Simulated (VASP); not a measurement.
# NiO2 (P-3m1) in VASP: notebook

Runs on NiO2. Level: PBE. Tasks: single point.

All numbers are computed with VASP 6.6.1; they aren't measurements. Logs are shortened: lines on timing, memory, paths and dates and some standing lists are left out, and cuts for length are marked.

## 1. The crystal as given

It takes space group P-3m1 (No. 164, trigonal). The conventional cell has a = 2.799 Å, b = 2.799 Å, c = 4.618 Å, α = 90.00°, β = 90.00°, γ = 120.00°. Ni (site symmetry -3m) is surrounded by 6 O at 1.88 Å. O (site symmetry 3m) is surrounded by 3 Ni at 1.88 Å.

The cell comes from a database or a generator and needn't be the stable form of this composition.

## 2. Single point, PBE, collinear spin, ferromagnetic start

Input file INCAR:

```
SYSTEM = NiO2
PREC = Accurate ; ENCUT = 350
EDIFF = 1E-6 ; ISMEAR = 0
SIGMA = 0.05 ; LREAL = .FALSE.
LASPH = .TRUE. ; NELM = 100
ALGO = Normal ; ISIF = 2
LWAVE = .FALSE. ; LCHARG = .FALSE.
ISPIN = 2 ; MAGMOM = 1 0 0
LORBIT = 11 ; LMAXMIX = 4
GGA = PE ; ADDGRID = .FALSE.
```

Input file KPOINTS:

```
regular mesh
0
G
  7 7 4
  0 0 0
```

Input file POSCAR:

```
NiO2
1.0
    2.7987818650      0.0000000000      0.0000000000
   -1.3993909325      2.4238161948      0.0000000000
    0.0000000000      0.0000000000      4.6182730000
Ni O
1 2
Direct
    0.0014960000      0.0073980000      0.4971890000
    0.3507170000      0.6562750000      0.3013340000
    0.6757800000      0.3073670000      0.7133600000
```

Potentials or basis: VASP PAW PBE potentials, release 64 (Ni, O).

The run is started by

```
> cat potpaw_PBE.64/Ni/POTCAR potpaw_PBE.64/O/POTCAR > POTCAR
> mpirun -np 1 vasp_std > vasp.out
```

OUTCAR:

```text
SYSTEM = NiO2
   PREC = Accurate
   ENCUT = 350
   EDIFF = 1E-6
   ISMEAR = 0
   LREAL = .FALSE.
   LASPH = .TRUE.
   NELM = 100
   ISIF = 2
   ISPIN = 2
   LORBIT = 11
   GGA = PE

 Found     99 irreducible k-points:

 Following reciprocal coordinates:
            Coordinates               Weight
  0.000000  0.000000  0.000000      1.000000
  0.142857  0.000000  0.000000      2.000000
  0.000000  0.142857  0.000000      2.000000
 -0.142857  0.142857  0.000000      2.000000
  0.285714  0.000000  0.000000      2.000000
  0.000000  0.285714  0.000000      2.000000
   k-points           NKPTS =     99   k-points in BZ     NKDIM =     99   number of bands    NBANDS=     16
   number of dos      NEDOS =    301   number of ions     NIONS =      3
   total plane-waves  NPLWV =   9072
   dimension x,y,z NGX =    18 NGY =   18 NGZ =   28
   dimension x,y,z NGXF=    36 NGYF=   36 NGZF=   56
   ions per type =               1   2
   NGX,Y,Z   is equivalent  to a cutoff of  10.69, 10.69, 10.08 a.u.
   NGXF,Y,Z  is equivalent  to a cutoff of  21.38, 21.38, 20.16 a.u.
 SYSTEM =  NiO2
   PREC   = accura    normal or accurate (medium, high low for compatibility)
   ISTART =      0    job   : 0-new  1-cont  2-samecut
   ICHARG =      2    charge: 1-file 2-atom 10-const
   ISPIN  =      2    spin polarized calculation?
   LNONCOLLINEAR =      F non collinear calculations
   LSORBIT =      F    spin-orbit coupling
   LASPH  =      T    aspherical Exc in radial PAW
   ENCUT  =  350.0 eV  25.72 Ry    5.07 a.u.   4.27  4.27  7.04*2*pi/ulx,y,z
   NELM   =    100;   NELMIN=  2; NELMDL= -5     # of ELM steps
   EDIFF  = 0.1E-05   stopping-criterion for ELM
   LREAL  =      F    real-space projection
   EDIFFG = 0.1E-04   stopping-criterion for IOM
   NSW    =      0    number of steps for IOM
   IBRION =     -1    ionic relax: 0-MD 1-quasi-New 2-CG
   NFREE  =      0    steps in history (QN), initial steepest desc. (CG)
   ISIF   =      2    stress and relaxation
   ISYM   =      2    0-nonsym 1-usesym 2-fastsym
   POTIM  = 0.5000    time-step for ionic-motion
   TEBEG  =    0.0;   TEEND  =   0.0 temperature during run
   PSTRESS=    0.0 pullay stress
   NELECT =      22.0000    total number of electrons
   NUPDOWN=      -1.0000    fix difference up-down
   EMIN   =  10.00;   EMAX   =-10.00  energy-range for DOS
   EFERMI =   0.00;   METHOD = LEGACY
   ISMEAR =     0;   SIGMA  =   0.05  broadening in eV -4-tet -1-fermi 0-gaus
   EFERMI_NEDOS =   21; number of points for ismear=-14 and -15
   IALGO  =     38    algorithm
   IMIX   =      4    mixing-type and parameters
     AMIX     =   0.40;   BMIX     =  1.00
     AMIX_MAG =   1.60;   BMIX_MAG =  1.00
  volume/ion in A,a.u.               =      10.44        70.47
  Fermi-wavevector in a.u.,A,eV,Ry     =   1.455123  2.749783 28.808732  2.117382
  Thomas-Fermi vector in A             =   2.572194
   LORBIT       =     11    0 simple, 1 ext, 2 COOP (PROOUT), +10 PAW based schemes
   GGA     = PE    functional components
   LHFCALC =     F    Hartree Fock is set to
   AEXX    =    0.0000 exact exchange contribution
   IVDW    =     0    specifies the selected vdW correction
   LEPSILON=     F    determine dielectric tensor
   LRPA    =     F    only Hartree local field effects (RPA)
 spin polarized calculation
 Gauss-broadening in eV      SIGMA  =   0.05
  energy-cutoff  :      350.00
  volume of cell :       31.33
 maximum number of plane-waves:       482
 NGX is ok and might be reduce to    18
   NGX =  9   NGY =  9   NGZ = 15

 number of electron      21.9999970 magnetization      -0.0000139

 number of electron      21.9999970 magnetization       0.0000015

 Free energy of the ion-electron system (eV)
  ---------------------------------------------------
  ext. energy  EPLUGINS =         0.00000000
  ---------------------------------------------------
  free energy    TOTEN  =       -17.39228732 eV

  energy without entropy =      -17.39228732  energy(sigma->0) =      -17.39228732

 E-fermi :   3.0358     XC(G=0): -10.7916

 val. band max:        2.7118419825   @ k =   0.0000   0.1429   0.5000
 cond. band min:       3.5743158457   @ k =   0.0000  -0.2857   0.2500
 fundamental gap:      0.8624738632
 Fermi energy:         3.0358274343

 spin component 1

 k-point     1 :       0.0000    0.0000    0.0000
  band No.  band energies     occupation
      1     -16.9132      1.00000
      2     -14.5144      1.00000
      3      -3.0743      1.00000
      4      -2.7857      1.00000
      5      -2.7358      1.00000
      6       0.3049      1.00000
[... 91 lines left out ...]
      3      -3.0149      1.00000
      4      -2.3615      1.00000
      5      -2.0935      1.00000
      6      -1.5235      1.00000
[... 8 lines left out ...]
     15      16.5338      0.00000
     16      17.7508      0.00000

 [... further k-points ...]

 spin component 2

 k-point     1 :       0.0000    0.0000    0.0000
  band No.  band energies     occupation
      1     -16.9132      1.00000
      2     -14.5144      1.00000
      3      -3.0742      1.00000
      4      -2.7857      1.00000
      5      -2.7358      1.00000
      6       0.3050      1.00000
[... 91 lines left out ...]
      3      -3.0149      1.00000
      4      -2.3615      1.00000
      5      -2.0935      1.00000
      6      -1.5234      1.00000
[... 8 lines left out ...]
     15      16.5337      0.00000
     16      17.7508      0.00000

 [... further k-points ...]

------------------------ aborting loop because EDIFF is reached ----------------------------------------

  FORCE on cell =-STRESS in cart. coord.  units (eV):
  Direction    XX          YY          ZZ          XY          YZ          ZX
  --------------------------------------------------------------------------------------
  -------------------------------------------------------------------------------------
  Total       -2.4454522     -2.6167759     -3.4041084      0.0492097      0.3940904     -0.0309824
  in kB     -125.0608615   -133.8223898   -174.0867159      2.5165943     20.1538524     -1.5844459
  external PRESSURE =    -144.3233224 kB  Pullay stress =       0.0000000 kB

 VOLUME and BASIS-vectors are now :
 -----------------------------------------------------------------------------
  energy-cutoff  :      350.00
  volume of cell :       31.33
      direct lattice vectors                 reciprocal lattice vectors
     2.798781865  0.000000000  0.000000000     0.357298299  0.206286269  0.000000000
    -1.399390933  2.423816195  0.000000000     0.000000000  0.412572538  0.000000000
     0.000000000  0.000000000  4.618273000     0.000000000  0.000000000  0.216531158

 POSITION                                       TOTAL-FORCE (eV/Angst)
 -----------------------------------------------------------------------------------
     -0.00617      0.01793      2.29615         1.714347     -1.403863      1.386680
      0.06320      1.59069      1.39164        -0.883246      0.527462     -0.805819
      1.46123      0.74500      3.29449        -0.831101      0.876401     -0.580860
 -----------------------------------------------------------------------------------
    total drift:                                0.000435      0.000353     -0.002478

  FREE ENERGIE OF THE ION-ELECTRON SYSTEM (eV)
  ---------------------------------------------------
  free  energy   TOTEN  =       -17.3922873237 eV

  energy  without entropy=      -17.3922873237  energy(sigma->0) =      -17.39228732

 total charge

# of ion       s       p       d       tot
------------------------------------------
    1        0.509   0.806   8.212   9.527
    2        1.647   3.383   0.000   5.030
    3        1.651   3.342   0.000   4.993
--------------------------------------------------
tot          3.808   7.531   8.212  19.550

 magnetization (x)

# of ion       s       p       d       tot
------------------------------------------
    1       -0.000  -0.000   0.000   0.000
    2       -0.000  -0.000   0.000  -0.000
    3       -0.000  -0.000   0.000  -0.000
--------------------------------------------------
tot         -0.000  -0.000   0.000   0.000
```

OSZICAR:

```text
N       E                     dE             d eps       ncg     rms          rms(c)
DAV:   1     0.121935845490E+03    0.12194E+03   -0.94227E+03  6408   0.121E+03
DAV:   2    -0.157323910703E+02   -0.13767E+03   -0.13173E+03  7024   0.286E+02
DAV:   3    -0.248026285478E+02   -0.90702E+01   -0.90071E+01  7856   0.875E+01
DAV:   4    -0.248957369403E+02   -0.93108E-01   -0.93084E-01  7816   0.951E+00
DAV:   5    -0.248973482627E+02   -0.16113E-02   -0.16110E-02  8104   0.112E+00    0.287E+01
DAV:   6    -0.311065460081E+02   -0.62092E+01   -0.64616E+01  8120   0.190E+02    0.465E+01
DAV:   7    -0.175133686882E+02    0.13593E+02   -0.28707E+01  7112   0.120E+02    0.766E+00
DAV:   8    -0.177890652781E+02   -0.27570E+00   -0.98251E+00 10400   0.310E+01    0.613E+00
DAV:   9    -0.174126835340E+02    0.37638E+00   -0.17945E+00  9680   0.119E+01    0.304E+00
DAV:  10    -0.174349122767E+02   -0.22229E-01   -0.39613E-01  9528   0.168E+01    0.202E+00
DAV:  11    -0.173937866054E+02    0.41126E-01   -0.20038E-01  7872   0.129E+01    0.563E-01
DAV:  12    -0.173922903711E+02    0.14962E-02   -0.14198E-02  7944   0.317E+00    0.156E-01
DAV:  13    -0.173925651890E+02   -0.27482E-03   -0.21575E-03  8640   0.453E-01    0.175E-01
DAV:  14    -0.173922955987E+02    0.26959E-03   -0.34684E-04  8040   0.606E-01    0.511E-02
DAV:  15    -0.173922862653E+02    0.93335E-05   -0.11831E-04  9752   0.144E-01    0.990E-03
DAV:  16    -0.173922877579E+02   -0.14926E-05   -0.10576E-05  8784   0.457E-02    0.581E-03
DAV:  17    -0.173922873237E+02    0.43414E-06   -0.17630E-06  5176   0.123E-02
   1 F= -.17392287E+02 E0= -.17392287E+02  d E =-.167234E-21  mag=    -0.0000
```

Run time: 74 s. Hardware: 1 thread of Intel Xeon Platinum 8375C at 2.90GHz (Ice Lake), shared host; peak memory 0.16 GiB.

The run converged, but a check on its numbers failed (symmetry, net force, bounds or a known fault of this set-up), so they aren't taken as properties of the crystal.

Caveat: the cutoff lies under the usual one of these potentials, so the numbers hold a large basis-set error; an odd mesh through Γ misses points on the zone boundary, where band edges often lie.

## 3. Single point, PBE, collinear spin, ferromagnetic start

Edit INCAR of step 2 so:

```diff
@@ -1,3 +1,3 @@
 SYSTEM = NiO2
-PREC = Accurate ; ENCUT = 350
+PREC = Accurate ; ENCUT = 700
 EDIFF = 1E-6 ; ISMEAR = 0
```

Input file KPOINTS:

```
regular mesh
0
G
  5 5 3
  0 0 0
```

Input file POSCAR:

```
NiO2
1.0
    2.7987818650      0.0000000000      0.0000000000
   -1.3993909325      2.4238161948      0.0000000000
    0.0000000000      0.0000000000      4.6182730000
Ni O
1 2
Direct
    0.0000000000      0.0000000000      0.5000000000
    0.3333333333      0.6666666667      0.2939610000
    0.6666666667      0.3333333333      0.7060390000
```

Potentials or basis: VASP PAW PBE potentials, release 64 (Ni, O).

The run is started by

```
> cat potpaw_PBE.64/Ni/POTCAR potpaw_PBE.64/O/POTCAR > POTCAR
> mpirun -np 1 vasp_std > vasp.out
```

Wall time 20 s (1 thread of Intel Xeon Platinum 8375C at 2.90GHz (Ice Lake), shared host); peak memory 0.18 GiB.

The run converged, but some of its settings lie outside the range that counts as converged, so its numbers aren't taken as properties of the crystal.

Results:

```
Free energy                                           : -17.4516 eV
Pressure                                              : 3.5 GPa
Largest force                                         : 0.003 eV/Å
Band gap on the k mesh                                : 1.28 eV, direct
Net moment                                            : 0.00 μB per cell
Valence electrons inside the program's atomic spheres : Ni 9.51; O 4.92
```

Caveat: the k mesh is coarse (spacing up to 0.52 Å⁻¹), so the values aren't converged; an odd mesh through Γ misses points on the zone boundary, where band edges often lie.

## 4. Single point, PBE, collinear spin, ferromagnetic start

INCAR is that of step 3.

KPOINTS is that of step 3.

Input file POSCAR:

```
NiO2
1.0
    2.7987818650      0.0000000000      0.0000000000
   -1.3993909325      2.4238161948      0.0000000000
    0.0000000000      0.0000000000      4.6182730000
Ni O
1 2
Direct
    0.0014960000      0.0073980000      0.4971890000
    0.3507170000      0.6562750000      0.3013340000
    0.6757800000      0.3073670000      0.7133600000
```

The run is started by

```
> cat potpaw_PBE.64/Ni/POTCAR potpaw_PBE.64/O/POTCAR > POTCAR
> mpirun -np 1 vasp_std > vasp.out
```

It took 58 s on 1 thread of Intel Xeon Platinum 8375C at 2.90GHz (Ice Lake), shared host; peak memory 0.2 GiB.

These settings aren't checked as converged: the numbers below hold their error.

What came out:

```
Free energy                                           : -17.3122 eV
Pressure                                              : 5.2 GPa
Largest force                                         : 2.597 eV/Å
Band gap on the k mesh                                : 1.18 eV, direct
Net moment                                            : 0.00 μB per cell
Valence electrons inside the program's atomic spheres : Ni 9.53; O 4.94, 4.90
```

Caveat: the k mesh is coarse (spacing up to 0.52 Å⁻¹), so the values aren't converged; an odd mesh through Γ misses points on the zone boundary, where band edges often lie.
